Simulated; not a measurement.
Input and command of a calculation (plane waves; scalar-relativistic PAW potentials unless the input names others):

```yaml
crystal:
  lattice:
    - [-4.2214347067, 0.0, 0.0]
    - [-2.1107173534, -3.6558696964, 0.0]
    - [-4.2216457784, -2.4373683266, 13.9477823597]
  atoms:
    - { symbol: Cd, position: [-0.166675, 0.833325, 0.25] }
    - { symbol: Cd, position: [-0.500025, 0.499975, 0.75] }
    - { symbol: I, position: [-0.248122987, -0.248122987, 0.8721408734] }
    - { symbol: I, position: [0.085227013, 0.085227013, 0.3721408734] }
    - { symbol: I, position: [0.581422987, 0.581422987, 0.1278591266] }
    - { symbol: I, position: [0.248072987, 0.248072987, 0.6278591266] }
kpoints:
  mp_grid: { grid: [7, 7, 2] }
hamiltonian:
  xc: rpbe
scf:
  occupations: { method: gaussian, width: 0.05 }
output:
  forces: true
  eigenvalues: true
  stress: true
```

```bash
dft run input.yaml --threads 2 --pin off --max-ram 5120MiB --backend cpu --events-out ev --progress --plain --runs-dir out
```

Abridged log:
```
Pseudopotentials: kind: paw
Pseudopotential: Cd, paw, valence charge 20, recommended cutoff 420 eV (normal)
Pseudopotential: I, paw, valence charge 17, recommended cutoff 420 eV (normal)
Functional definition: RPBE
Crystal: 6 atoms, lattice volume = 215.256 Å³
Basis set: ecut = 420 eV, 4181 PW (Γ), exchange–correlation on 60×60×200 points (8 copies of the dense FFT grid, shifted against one another)
Bands: 65, of which v1, the nominal top of the filled ones, is band 54 counted from 1 (53 counted from 0)
Symmetry: 4 space group operations
Space group: C2/m (ITA 12), of the structure as read, at distance tolerance 6.0e-5 Å
k-points: 32 of 98
Initial density: superposition of atomic densities (neutral atoms: chi_scale 0, normalization atom), corrected by the library's trained network
Initial wavefunctions: pseudopotential atomic-orbital guess
Functional: x = rpbe, c = pbe(β = 0.06672455)
SCF iter   1: F=—  HF=-46616.712180 eV  |F-HF|=—  |Δ(HF+E_count)|=         —  Δρ=2.44e-3  dr2=1.25e-2  ethr=1.77e-3  ⟨swp⟩=7.2  Hψ=8318  notcnv=0  defer=24
SCF iter   2: F=—  HF=-46616.712522 eV  |F-HF|=—  |Δ(HF+E_count)|=   3.43e-4  Δρ=8.95e-4  dr2=3.10e-3  ethr=1.16e-5  ⟨swp⟩=2.1  Hψ=3282  notcnv=0  defer=98
SCF iter   3: F=—  HF=-46616.713073 eV  |F-HF|=—  |Δ(HF+E_count)|=   5.51e-4  Δρ=4.68e-4  dr2=7.23e-4  ethr=2.87e-6  ⟨swp⟩=2.0  Hψ=2271  notcnv=0  defer=46
automatic band count: iteration 3 solves 63 bands in place of 65: the levels show a gap, and the empty bands left out lie too high to hold charge; the band table lists the bands solved (type scf.n_extra_bands for more)
SCF iter   4: F=—  HF=-46616.713687 eV  |F-HF|=—  |Δ(HF+E_count)|=   6.14e-4  Δρ=1.56e-4  dr2=8.16e-5  ethr=6.70e-7  ⟨swp⟩=2.0  Hψ=2750  notcnv=0  defer=46
SCF iter   5: F=—  HF=-46616.713712 eV  |F-HF|=—  |Δ(HF+E_count)|=   2.46e-5  Δρ=4.77e-5  dr2=7.98e-6  ethr=7.56e-8  ⟨swp⟩=2.0  Hψ=2750  notcnv=0  defer=46
SCF iter   6: F=—  HF=-46616.713741 eV  |F-HF|=—  |Δ(HF+E_count)|=   2.93e-5  Δρ=1.45e-5  dr2=1.18e-6  ethr=7.39e-9  ⟨swp⟩=2.4  Hψ=2948  notcnv=0  defer=46
SCF iter   7: F=—  HF=-46616.713743 eV  |F-HF|=—  |Δ(HF+E_count)|=   1.82e-6  Δρ=5.47e-6  dr2=1.62e-7  ethr=1.09e-9  ⟨swp⟩=2.1  Hψ=2753  notcnv=0  defer=46
SCF iter   8: F=-46616.713743 eV  HF=-46616.713743 eV  |F-HF|=2.51e-8  |Δ(HF+E_count)|=   4.22e-7  Δρ=2.52e-6  dr2=1.67e-8  ethr=9.26e-11  ⟨swp⟩=11.3  Hψ=8724  notcnv=0
SCF 1 converged in 8 iterations: F = -46616.713743 eV  dr2 = 1.67e-8
SCF converged after 8 iterations
Free energy (F): -46616.713743 eV
Harris-Foulkes:  -46616.713743 eV  (|F-HF|=2.51e-8)
Internal energy: -46616.713743 eV  (E = F + TS)
E sigma→0 (E₀):  -46616.713743 eV
Fermi energy:    7.548690 eV
--- Forces (eV/Å), atoms counted from 1 ---
  atom   1  Cd     0.00002722     0.00001572     0.04540940
  atom   2  Cd    -0.00002722    -0.00001572    -0.04540940
  atom   3  I      0.00001139     0.00000658    -0.07450412
  atom   4  I      0.00006843     0.00003951     0.35173935
  atom   5  I     -0.00001139    -0.00000658     0.07450412
  atom   6  I     -0.00006843    -0.00003951    -0.35173935
--- Stress (GPa, compression-positive) ---
        3.909841       0.000054      -0.000586
        0.000054       3.909779      -0.000338
       -0.000586      -0.000338       5.162233
  P = ⅓ Tr σ = 4.3273 GPa (43.273 kbar)
```

Apart from outputs and empty bands, the input differs from a reference run on usual settings in hamiltonian.xc: "pbesol" → "rpbe"; basis.ecutwfc: 420 → not typed. The reference, at the same geometry (not necessarily relaxed), gave pressure 0.42 GPa, largest force 0.375 eV/Å, gap on the mesh 2.21 eV. This run converged in 8 SCF iterations (reference: 8) with a total energy on another zero, pressure 4.33 GPa, largest force 0.352 eV/Å, gap on the mesh 2.39 eV.

It took 8.5 s on 2 threads of Intel(R) Xeon(R) CPU @ 2.80GHz (Skylake/Cascade Lake), on a shared host, peak memory 0.74 GiB.